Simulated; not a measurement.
# TiS2: single point with revPBE

Crystal: TiS2.

```
Ti S
1.0
     3.41200    0.00000    0.00000
    -1.70600    2.95488    0.00000
     0.00000    0.00000    5.69500
Ti S
1 2
Direct
  0.00000 0.00000 0.00000
  0.66667 0.33333 0.75000
  0.33333 0.66667 0.25000
```

```
Program             : unnamed code
Task                : single point
Functional          : revPBE
Potentials or basis : built-in PAW
Cutoff              : 420 eV
Density cutoff      : 1680 eV
k mesh              : 9 × 9 × 5
Occupations         : tetrahedron
Spin                : no spin polarisation
```

```json
{
  "Pressure": "2.5 GPa",
  "Largest force": "0.110 eV/Å",
  "Band gap on the k mesh": "none (metal or under the smearing width)"
}
```

Forces in eV/Å, atoms in the order of the input:
```
Ti   0.000  0.000  0.000
S    0.000  0.000  0.110
S    0.000  0.000 -0.110
```

Stress tensor (GPa, compression positive):
```
2.28 0.00 0.00
0.00 2.28 0.00
0.00 0.00 2.98
```

Levels at points of the mesh, in eV from the Fermi level:
| k point | band 8 | band 9 | band 10 | band 11 | band 12 | band 13 | band 14 | band 15 | band 16 |
| --- | --- | --- | --- | --- | --- | --- | --- | --- | --- |
| (0.00, 0.00, 0.00) | -2.80 | -2.80 | -0.05 | 0.04 | 0.04 | 0.47 | 0.47 | 0.89 | 3.40 |

Wall time 1.8 s on 2 threads of Intel(R) Xeon(R) Platinum 8488C (Sapphire Rapids), with other jobs on the host, peak memory 0.4 GiB.

Caveat: the PAW data sets come from PBE, with cores solved anew for the run's functional, which leaves a small shift of forces and pressure; with tetrahedron occupations forces and stress needn't match the slope of the energy.
